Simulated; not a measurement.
The calculation used DFT, PBEsol, PAW with the program's default frozen-core files, scalar-relativistic.

Fixed geometries (conventional cell, sites, source; prototypes and MP cells may be hypothetical) and settings:

Li3Au: Fm-3m, a = 6.30 Å, b = 6.30 Å, c = 6.30 Å, α = 90.00°, β = 90.00°, γ = 90.00°; Li 8c (0.250 0.750 0.750), Li 4b (0.500 0.000 0.000), Au 4a (0.000 0.000 0.000); COD 1510223, reported; 10×10×10 k mesh, smearing 0.03 eV, no spin
Li3Pb: Fm-3m, a = 6.69 Å, b = 6.69 Å, c = 6.69 Å, α = 90.00°, β = 90.00°, γ = 90.00°; Li 4b (0.500 0.000 0.000), Li 8c (0.250 0.750 0.750), Pb 4a (0.000 0.000 0.000); COD 1523128, reported; 11×11×11 k mesh, smearing 0.05 eV, no spin

Semilocal functionals give too small gaps and can close them; gaps under 0.4 eV may also close off the mesh.

No spin–orbit coupling, which matters for the heavy atoms here.

The table gives the Bader charge on Li.

```
             compound   charge   gap
Li3Au (Fm-3m, site b)  +0.83 e  none
Li3Pb (Fm-3m, site b)  +0.83 e  none
Li3Au (Fm-3m, site c)  +0.83 e  none
Li3Pb (Fm-3m, site c)  +0.82 e  none
```

Of two timed runs behind this (inputs of 4 atoms), the shorter took 20 s of wall time and the longer 29 s, on one thread of Arm Neoverse V1 or Intel Xeon 6975P-C (Granite Rapids). The hosts were shared, and the program was a development build.
